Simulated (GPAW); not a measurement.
Runs of GPAW 26.7.0 on TiSe2. The structure is trigonal, space group P-3m1 (No. 164). The conventional cell has a = 3.536 Å, b = 3.536 Å, c = 6.004 Å, α = 90.00°, β = 90.00°, γ = 120.00°. Around Se (site symmetry 3m) lie 3 Ti at 2.55 Å. Around Ti (site symmetry -3m) lie 6 Se at 2.55 Å. 

```csv
task,level,potentials or basis,spin,cell,k mesh,cutoff (eV),maxiter,band path,band points,spin axis theta (degrees),spin axis phi (degrees),other keys,gap on the mesh (eV),pressure (GPa),largest force (eV/Å)
band structure,vdW-DF-cx,"GPAW PAW data sets (gpaw-data 1.2.1), pw","SOC, no magnetisation",as given,6 × 6 × 3,600,150,"GMKGALHA,LM,KH",60,90,45,-,-,-,(b)
single point,PBE,"GPAW PAW data sets (gpaw-data 1.2.1), pw",off,as given,7 × 7 × 4,450,120,-,-,-,-,-,none,1.4,0.11
band structure,LDA,"JTH PAW 2.0, LDA, pw",off,as given,6 × 6 × 3,600,150,"GMKGALHA,LM,KH",100,-,-,-,-,-4.5,0.24
single point,PBE,"GPAW PAW data sets (gpaw-data 1.2.1), pw",off,as given,14 × 14 × 7,600,75,-,-,-,-,"several, not listed",none,1.5,0.10
relaxation of cell and atoms,revPBE+D3(BJ),"the program's PAW data sets (release 1.2.1) made for this functional, pw",off,relaxed,6 × 6 × 3,600,150,-,-,-,-,-,none,-0.1,0.01
band structure,BLYP,"PAW data sets generated in the run's folder for this functional, pw","SOC, no magnetisation",as given,6 × 6 × 3,600,150,"GMKGALHA,LM,KH",80,0,0,-,-,5.9,(a)
relaxation of cell and atoms,PBE+D3(BJ),"GPAW PAW data sets (gpaw-data 1.2.1), pw",off,relaxed to 1 GPa,6 × 6 × 3,600,150,-,-,-,-,-,none,1.0,-
band structure,r4SCAN,"GPAW PAW data sets (gpaw-data 1.2.1), pw","SOC, no magnetisation",as given,6 × 6 × 3,600,150,"GMKGALHA,LM,KH",100,54.7,45,-,-,(c),0.14
band structure,mBEEF,"GPAW PAW data sets (gpaw-data 1.2.1), pw","SOC, no magnetisation",as given,6 × 6 × 3,600,150,"GMKGALHA,LM,KH",80,90,45,-,-,1.3,0.33
```

Alike in all rows: smearing fermi-dirac 0.05 eV.

Q: Estimate the missing entries.

A: (a) 0.23; (b) 0.16; (c) 0.5.

Caveats: spin-orbit coupling was added after a scalar SCF, so levels and gaps hold it while energy, forces, pressure and moments don't (some runs); this program's spin-orbit splittings come out too wide for heavy elements (some runs); the PAW data sets were made with another functional, which shifts forces and pressure a little (some runs); this functional lacks dispersion, which binds the layers, so the pressure and a relaxed spacing across them are unreliable (some runs); the real-space grid changes only in steps as the cell moves (some runs); the cutoff is short for stress and forces, so pressures can be off by a GPa or more (some runs); the program truncates these outside data sets (some runs).

A k mesh can miss the band edges, and rows without SOC leave out spin-orbit coupling on Se.

A gap of «none» marks a metal or a gap under the smearing width.

Cost: 9 timed runs behind this (inputs of 3 atoms) needed 24 s to 1.8 min of wall time each (median 42 s), on one thread of various AMD EPYC, Arm Neoverse and Intel Xeon processors. Among them: LDA band structure, 24 s; vdW-DF-cx band structure, 31 s; PBE+D3(BJ) cell relaxation, 42 s; PBE single point (2 runs), 31 to 66 s each; mBEEF band structure, 93 s; r4SCAN band structure, 1.8 min. This isn't a like-for-like benchmark. The hosts were shared with other jobs.
